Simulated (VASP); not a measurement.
# Cr2B (P1) in VASP: reference runs

Reference runs on Cr2B: the cell as given.

All numbers are computed with VASP 6.6.1; they aren't measurements. Logs are shortened: lines on timing, memory, paths and dates and some standing lists are left out, and cuts for length are marked.

### 1 The undisturbed crystal

The typed cell holds 6 atoms: a = 4.254 Å, b = 4.254 Å, c = 4.254 Å, α = 104.91°, β = 104.91°, γ = 119.04°.

### 2 Single point, PBE, collinear spin, ferromagnetic start (all B atoms moved 0.5 Å in one direction)

File INCAR:

```
SYSTEM = Cr2B
PREC = Accurate
ENCUT = 520
EDIFF = 1E-7
ISMEAR = -1
SIGMA = 0.05
LREAL = .FALSE.
LASPH = .TRUE.
NELM = 150
ALGO = Normal
ISIF = 2
LWAVE = .FALSE.
LCHARG = .FALSE.
ISPIN = 2
MAGMOM = 3 3 3 3 0 0
LORBIT = 11
LMAXMIX = 4
GGA = PE
NBANDS = 40
```

File KPOINTS:

```
regular mesh
0
G
  8 8 7
  0 0 0
```

File POSCAR:

```
Cr2B
1.0
   -2.5925000000      2.5925000000      2.1580000000
    2.5925000000     -2.5925000000      2.1580000000
    2.5925000000      2.5925000000     -2.1580000000
Cr B
4 2
Direct
    0.6629548800      0.1363262600      0.7971780200
    0.1629548800      0.3023262600      0.4631780200
    0.3289548800      0.8023262600      0.1291780200
    0.8289548800      0.6363262600      0.4631780200
    0.2580902400      0.3113474900      0.0736439600
    0.7580902400      0.8113474900      0.0736439600
```

Potentials or basis: VASP PAW PBE potentials, release 64 (Cr_pv, B).

The run is started by

```console
$ cat potpaw_PBE.64/Cr_pv/POTCAR potpaw_PBE.64/B/POTCAR > POTCAR
$ mpirun -np 1 vasp_std > vasp.out
```

OUTCAR:

```text
SYSTEM = Cr2B
   PREC = Accurate
   ENCUT = 520
   EDIFF = 1E-7
   ISMEAR = -1
   LREAL = .FALSE.
   LASPH = .TRUE.
   NELM = 150
   ISIF = 2
   ISPIN = 2
   LORBIT = 11
   GGA = PE

 ion  position               nearest neighbor table
   1  0.663  0.136  0.797-   5 2.13   6 2.14   3 2.45   3 2.48   3 2.48   6 2.59   5 2.60   4 2.73
                             2 2.73   2 2.73   4 2.73   4 2.77   2 2.77   2 2.77   4 2.77
   2  0.163  0.302  0.463-   5 1.81   6 1.83   4 2.45   4 2.48   4 2.48   6 2.50   5 2.51   3 2.73
                             3 2.73   1 2.73   1 2.73   1 2.77   1 2.77   3 2.77   3 2.77
   3  0.329  0.802  0.129-   6 1.88   5 1.90   5 2.39   6 2.40   1 2.45   1 2.48   1 2.48   4 2.73
                             2 2.73   2 2.73   4 2.73   4 2.77   2 2.77   2 2.77   4 2.77
   4  0.829  0.636  0.463-   6 2.00   5 2.01   2 2.45   2 2.48   2 2.48   5 2.64   6 2.65   3 2.73
                             1 2.73   3 2.73   1 2.73   1 2.77   3 2.77   3 2.77   1 2.77
   5  0.258  0.311  0.074-   2 1.81   3 1.90   4 2.01   1 2.13   6 2.16   6 2.16   3 2.39   2 2.51
                             1 2.60   4 2.64
   6  0.758  0.811  0.074-   2 1.83   3 1.88   4 2.00   1 2.14   5 2.16   5 2.16   3 2.40   2 2.50
                             1 2.59   4 2.65

  LATTYP: Found a body centered tetragonal cell.
 ALAT       =     5.1850000000
 C/A-ratio  =     0.8324011572

  Lattice vectors:

 A1 = (  -2.5925000000,   2.5925000000,   2.1580000000)
 A2 = (   2.5925000000,  -2.5925000000,   2.1580000000)
 A3 = (   2.5925000000,   2.5925000000,  -2.1580000000)

Analysis of symmetry for initial positions (statically):
=====================================================================
 Subroutine PRICEL returns:
 Original cell was already a primitive cell.

 Routine SETGRP: Setting up the symmetry group for a
 body centered tetragonal supercell.

 Subroutine GETGRP returns: Found  1 space group operations
 (whereof  1 operations were pure point group operations)
 out of a pool of 16 trial point group operations.

The static configuration has the point symmetry C_1 .

Analysis of symmetry for dynamics (positions and initial velocities):
=====================================================================
 Subroutine PRICEL returns:
 Original cell was already a primitive cell.

 Routine SETGRP: Setting up the symmetry group for a
 body centered tetragonal supercell.

 Subroutine GETGRP returns: Found  1 space group operations
 (whereof  1 operations were pure point group operations)
 out of a pool of 16 trial point group operations.

The dynamic configuration has the point symmetry C_1 .

Analysis of structural, dynamic, and magnetic symmetry:
=====================================================================
 Subroutine PRICEL returns:
 Original cell was already a primitive cell.

[... 181 lines left out ...]
  ext. energy  EPLUGINS =         0.00000000
  ---------------------------------------------------
  free energy    TOTEN  =       -50.34075301 eV

  energy without entropy =      -50.28802608  energy(sigma->0) =      -50.31438955

 E-fermi :  10.2682     XC(G=0): -13.4640

 val. band max:       10.2680622533   @ k =   0.2500   0.5000   0.2857
 cond. band min:      10.2693931148   @ k =  -0.1250   0.2500  -0.0000
 fundamental gap:      0.0013308615
 Fermi energy:        10.2681883593

 spin component 1

 k-point     1 :       0.0000    0.0000    0.0000
  band No.  band energies     occupation
      1     -32.9232      1.00000
      2     -32.9059      1.00000
      3     -32.9048      1.00000
      4     -32.8612      1.00000
      5     -32.8537      1.00000
      6     -32.7880      1.00000
[... 997 lines left out ...]
     38      15.3728      0.00000
     39      16.6244      0.00000

 [... further k-points ...]

 spin component 2

 k-point     1 :       0.0000    0.0000    0.0000
  band No.  band energies     occupation
      1     -32.9232      1.00000
      2     -32.9062      1.00000
      3     -32.9051      1.00000
      4     -32.8613      1.00000
      5     -32.8537      1.00000
      6     -32.7883      1.00000
[... 997 lines left out ...]
     38      15.3728      0.00000
     39      16.6243      0.00000

 [... further k-points ...]

 [bands above 39 left out]

------------------------ aborting loop because EDIFF is reached ----------------------------------------

  FORCE on cell =-STRESS in cart. coord.  units (eV):
  Direction    XX          YY          ZZ          XY          YZ          ZX
  --------------------------------------------------------------------------------------
  -------------------------------------------------------------------------------------
  Total        6.5166467      4.0080996      5.6386407      1.4920431     -0.0597373     -0.3224802
  in kB      179.9640660    110.6878931    155.7170055     41.2043423     -1.6497083     -8.9056311
  external PRESSURE =     148.7896549 kB  Pullay stress =       0.0000000 kB

 VOLUME and BASIS-vectors are now :
 -----------------------------------------------------------------------------
  energy-cutoff  :      520.00
  volume of cell :       58.02
      direct lattice vectors                 reciprocal lattice vectors
    -2.592500000  2.592500000  2.158000000     0.000000000  0.192864031  0.231696015
     2.592500000 -2.592500000  2.158000000     0.192864031  0.000000000  0.231696015
     2.592500000  2.592500000 -2.158000000     0.192864031  0.192864031  0.000000000

 POSITION                                       TOTAL-FORCE (eV/Angst)
 -----------------------------------------------------------------------------------
      0.70140      3.43197      0.00454         1.015936     -0.576362     -0.045772
      1.56211      0.83947      0.00454         6.415273      3.932930     -0.145585
      1.56211     -0.89232      2.16254         4.692646     -2.912001     -0.115181
      0.70140      1.70018      2.16254         1.435557      2.306741     -0.069922
      0.32899      0.05285      1.06992        -6.799960     -1.424661      0.495346
      0.32899      0.05285      3.22792        -6.759452     -1.326647     -0.118887
 -----------------------------------------------------------------------------------
    total drift:                               -0.000124     -0.000313      0.000139

  FREE ENERGIE OF THE ION-ELECTRON SYSTEM (eV)
  ---------------------------------------------------
  free  energy   TOTEN  =       -50.3407530097 eV

  energy  without entropy=      -50.2880260805  energy(sigma->0) =      -50.31438955

 total charge

# of ion       s       p       d       tot
------------------------------------------
    1        0.386   6.395   4.202  10.983
    2        0.437   6.503   4.455  11.394
    3        0.423   6.484   4.382  11.288
    4        0.402   6.427   4.269  11.099
    5        0.762   1.246   0.000   2.008
    6        0.762   1.245   0.000   2.007
--------------------------------------------------
tot          3.173  28.300  17.307  48.780

 magnetization (x)

# of ion       s       p       d       tot
------------------------------------------
    1       -0.000  -0.000  -0.000  -0.000
    2       -0.000  -0.000  -0.000  -0.000
    3        0.000   0.000   0.000   0.000
    4        0.000   0.000  -0.000  -0.000
    5        0.000   0.000   0.000   0.000
    6        0.000   0.000   0.000   0.000
--------------------------------------------------
tot         -0.000   0.000  -0.000  -0.000
```

stdout:

```text
POSCAR found type information on POSCAR CrB
 POSCAR found :  2 types and       6 ions
 scaLAPACK will be used
 LDA part: xc-table for (Slater+PW92), standard interpolation
 -----------------------------------------------------------------------------
|                                                                             |
|           W    W    AA    RRRRR   N    N  II  N    N   GGGG   !!!           |
|           W    W   A  A   R    R  NN   N  II  NN   N  G    G  !!!           |
|           W    W  A    A  R    R  N N  N  II  N N  N  G       !!!           |
|           W WW W  AAAAAA  RRRRR   N  N N  II  N  N N  G  GGG   !            |
|           WW  WW  A    A  R   R   N   NN  II  N   NN  G    G                |
|           W    W  A    A  R    R  N    N  II  N    N   GGGG   !!!           |
|                                                                             |
|     Your reciprocal lattice and k-lattice belong to different lattice       |
|     classes:                                                                |
|                                                                             |
|        The reciprocal lattice is body-centered tetragonal,                  |
|        whereas your k-lattice is base-centered monoclinic.                  |
|                                                                             |
|     Results are often still useful ...                                      |
|                                                                             |
 -----------------------------------------------------------------------------

 POSCAR, INCAR and KPOINTS ok, starting setup
 FFT: planning ... GRIDC
 FFT: planning ... GRID_SOFT
 FFT: planning ... GRID
 WAVECAR not read
 entering main loop
```

It took 10 min on 1 thread of Intel Xeon 6975P-C (Granite Rapids), shared host; peak memory 0.73 GiB.

What came out:

```yaml
Free_energy: -50.3408 eV
Pressure: 14.9 GPa
Largest_force: 7.526 eV/Å
Band_gap_on_the_k_mesh: none (metal or under the smearing width)
Net_moment: 0.00 μB per cell
Valence_electrons_inside_the_program's_atomic_spheres: Cr 10.98, 11.39, 11.29, 11.10; B 2.01
```

Forces on the atoms (eV/Å):
```
Cr   1.016 -0.576 -0.046
Cr   6.415  3.933 -0.146
Cr   4.693 -2.912 -0.115
Cr   1.436  2.307 -0.070
B   -6.800 -1.425  0.495
B   -6.759 -1.327 -0.119
```

Levels at points of the mesh, in eV from the Fermi level:
Spin up:
```tsv
k point	band 25	band 26	band 27	band 28	band 29	band 30
(0.00, 0.00, 0.00)	-0.69	-0.44	-0.06	-0.02	0.06	0.56
(0.50, 0.00, 0.00)	-1.06	-0.84	0.08	0.27	0.41	1.09
(0.00, 0.50, 0.00)	-1.00	-0.94	0.13	0.17	1.12	1.15
(0.50, 0.50, 0.00)	-0.62	-0.42	-0.17	0.25	0.37	0.53
```
Spin down:
```tsv
k point	band 23	band 24	band 25	band 26	band 27	band 28	band 29	band 30	band 31	band 32
(0.00, 0.00, 0.00)	-1.87	-1.65	-0.69	-0.44	-0.06	-0.02	0.06	0.56	1.29	1.43
(0.50, 0.00, 0.00)	-1.74	-1.39	-1.06	-0.84	0.08	0.27	0.41	1.09	1.21	1.43
(0.00, 0.50, 0.00)	-1.68	-1.53	-1.00	-0.94	0.13	0.17	1.11	1.15	1.39	1.45
(0.50, 0.50, 0.00)	-1.71	-1.25	-0.62	-0.42	-0.17	0.25	0.37	0.53	1.02	1.69
```

Caveat: the starting moments collapsed, and a magnetic state may lie lower; forces of over 1 eV/Å show positions far from the minimum, so gaps and moduli don't describe the material at rest.
